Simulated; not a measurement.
## CsCl: energy along a strain

CsCl, Pm-3m, a = 4.123 Å (as given, not relaxed at this level: -0.7 GPa). The program: PBEsol, PAW, 420 eV, Γ-centred 6×6×6 mesh on 2 atoms, Gaussian smearing 0.05 eV; no spin polarisation. Cell vectors (Å): 4.123 0.000 0.000; 0.000 4.123 0.000; 0.000 0.000 4.123. The cell is strained by x per cent times the pattern (0 0 0 0 1 0) in the order xx yy zz yz xz xy (engineering shears), with fractional coordinates held. y is the free energy over the start, V0 = 35.044 Å³/atom. Symmetry makes y even in x.

```tsv
x (%)	y (meV/atom)
-6.00	?
-3.00	0.61
0.00	0.00
0.75	0.04
1.50	0.15
2.25	0.34
3.75	0.95
4.50	1.37
5.25	1.87
```

Fit y = c2 x² + c4 x⁴ to the other rows, get the stiffness along the pattern, and predict the missing energy.

Least squares on the rows shown. y = 0.06733 x² + 1.818×10⁻⁵ x⁴. The clamped-ion stiffness p·C·p = 2 × 0.6733 eV × 160.2 / 35.044 Å³ = 6.2 GPa, which is C55 in these axes (C44 of the cubic crystal) (second derivative at the start, which stands under stress). At x = -6.00 the fit asked for gives 2.45 meV/atom. The run gave 2.45 meV/atom, the same to the digits shown.

Run times: 9 of the runs behind this (PBEsol single point; inputs of 2 atoms) took 1.1 to 2.9 s of wall time each (median 2.3 s), on one thread (processor not recorded). The program was a development build.
